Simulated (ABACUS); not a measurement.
## SnSeS under changes of volume

One of the cells (25.975 Å³/atom); the others are scaled copies at fixed shape and fractional positions:

```
Sn Se S
1.0
     3.76020    0.00000    0.00000
    -1.88010    3.25643    0.00000
     0.00000    0.00000    6.36403
Sn Se S
1 1 1
Direct
  0.33333 0.66667 0.00765
  0.00000 0.00000 0.75771
  0.66667 0.33333 0.23464
```

The cell comes from a database or a generator and needn't be the stable form of this composition.

```yaml
Program: ABACUS 3.10.1
Functional: PBE
Potentials_or_basis: PseudoDojo NC SR 0.4.1 PBE standard
Cutoff: 1184 eV
Density_cutoff: 4735 eV
Basis: plane waves
k_mesh: 8 × 8 × 4
Occupations: fermi-dirac, width 0.05 eV
Spin: no spin polarisation
```

```csv
volume (Å³/atom),energy over the lowest point (meV/atom),pressure (GPa),gap on the mesh (eV),largest force (eV/Å)
24.417,49.93,7.2,1.10,0.969
24.936,29.57,5.4,1.06,0.723
25.456,14.98,3.7,1.02,0.497
25.975,5.54,2.2,0.99,0.290
26.495,0.71,0.8,0.95,0.100
27.015,0.00,-0.4,0.92,0.074
27.534,?,?,?,?
```

What does the run at 27.534 Å³/atom give?

Energy over the lowest point 2.97 meV/atom; pressure -1.4 GPa; gap on the mesh 0.88 eV; largest force 0.235 eV/Å.

Worked out: A Birch-Murnaghan fit of order 3 (a polynomial in V^(-2/3)) to the other rows has its minimum at 26.85 Å³/atom with B0 = V·E''(V) = 61 GPa and B' = 4.8 at fixed shape and positions, which overstates the stiffness. It gives 2.96 meV/atom at 27.534 Å³/atom, against the run's 2.97, and -dE/dV = -1.4 GPa, against -1.4. A straight line through the other rows of the gap, of slope -1.78 eV per unit of ln V, extrapolates to 0.88 eV, against the run's 0.88.

Energies are extrapolated to zero smearing.

Caveats: spin-orbit coupling is left out, which moves the levels of the heavy elements; this functional lacks dispersion, which binds the layers, so the pressure and a relaxed spacing across them are unreliable.

A mesh can miss the band edges.

Cost: 7 timed runs behind this (PBE equation of state; inputs of 3 atoms) took 18 to 20 s of wall time each (median 19 s), on 4 MPI ranks of AMD EPYC 7R13 (Zen 3). Launch command: `OMP_NUM_THREADS=1 mpirun -np 4 abacus > log`. The hosts were shared with other jobs.
